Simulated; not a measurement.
**GaCl2: competing structures**

Method: DFT PBE, scalar-relativistic, plane waves, PAW. Settings: cutoff 420 eV, Γ-centred meshes no coarser than 0.19 Å⁻¹ for metals and 0.3 Å⁻¹ for insulators (2π included), Gaussian smearing.

All energies are static (0 K, no zero-point motion). Only the structures computed here compete, so a lower one can exist. The k mesh leaves about 4 meV/atom of noise in metals. Weakly bound directions are ill-defined at this level, which has no dispersion term (GaCl2 Pnna, GaCl2 Cmmm). No run is spin-polarised.

```
#   started from    space group  atoms  V (Å³/atom)  ΔE (meV/atom)  gap on mesh (eV)
1  database cell  Pnna (No. 52)     24         31.7              0              4.03
2  a random cell  Cmmm (No. 65)      3         34.6            444              0.00
```

The lowest structure: Space group Pnna (No. 52), orthorhombic, a = 7.416 Å, b = 10.110 Å, c = 10.137 Å. Ga on Wyckoff site c (4 atoms of the primitive cell) has 4 Cl at 2.21–2.22 Å; Ga on Wyckoff site d (4 atoms of the primitive cell) is coordinated by 4 Cl at 2.99–3.04 Å, 4 Cl at 3.62–3.71 Å and 2 Ga at 3.76 Å; around Cl on Wyckoff site e (8 atoms of the primitive cell) lie 1 Ga at 2.22 Å; Cl on Wyckoff site e (8 atoms of the primitive cell) is coordinated by 1 Ga at 2.21 Å. Its energy against the elements is -1.068 eV/atom. Formation energies are uncorrected and refer to the lowest elemental structures computed at the same level (Cl₂ as a molecule).

```
Ga Cl
1.0
     7.41558    0.00000    0.00000
     0.00000   10.10960    0.00000
     0.00000    0.00000   10.13739
Ga Cl
8 16
Cartesian
  1.8539 0.0000 1.9160
  5.5617 5.0548 6.9847
  0.8633 7.5822 7.6030
  6.5523 2.5274 2.5343
  5.5617 0.0000 8.2214
  2.8445 2.5274 7.6030
  1.8539 5.0548 3.1527
  4.5710 7.5822 2.5343
  5.0643 3.2829 5.7502
  3.7627 5.3604 8.2259
  2.3513 6.8267 4.3872
  5.0643 1.7719 9.4559
  7.3606 0.3056 6.9802
  2.3513 8.3377 0.6815
  1.3565 3.2829 4.3872
  0.0549 5.3604 1.9115
  6.0591 6.8267 5.7502
  7.3606 4.7492 8.2259
  3.7627 9.8040 6.9802
  1.3565 1.7719 0.6815
  6.0591 8.3377 9.4559
  0.0549 9.8040 3.1572
  3.6528 4.7492 1.9115
  3.6528 0.3056 3.1572
```

The second: Space group Cmmm (No. 65), orthorhombic, a = 7.185 Å, b = 8.274 Å, c = 3.492 Å. Ga has 4 Cl at 2.50 Å; Cl has 2 Ga at 2.50 Å.

Cost: 6 of the runs behind this (inputs of 2 to 24 atoms) needed 5.9 s to 4.2 min of wall time each (median 78 s), on 1 to 4 threads of Arm Neoverse V1 or Arm Neoverse V2 (where recorded). Among them: PBE relaxation (2 atoms), 20 s on one thread; PBE cell relaxation (3 runs, 3 to 24 atoms), 2.1 to 4.2 min each on 1 to 4 threads. This isn't a like-for-like benchmark. Some hosts were shared, so the times are rough. The program was a development build.
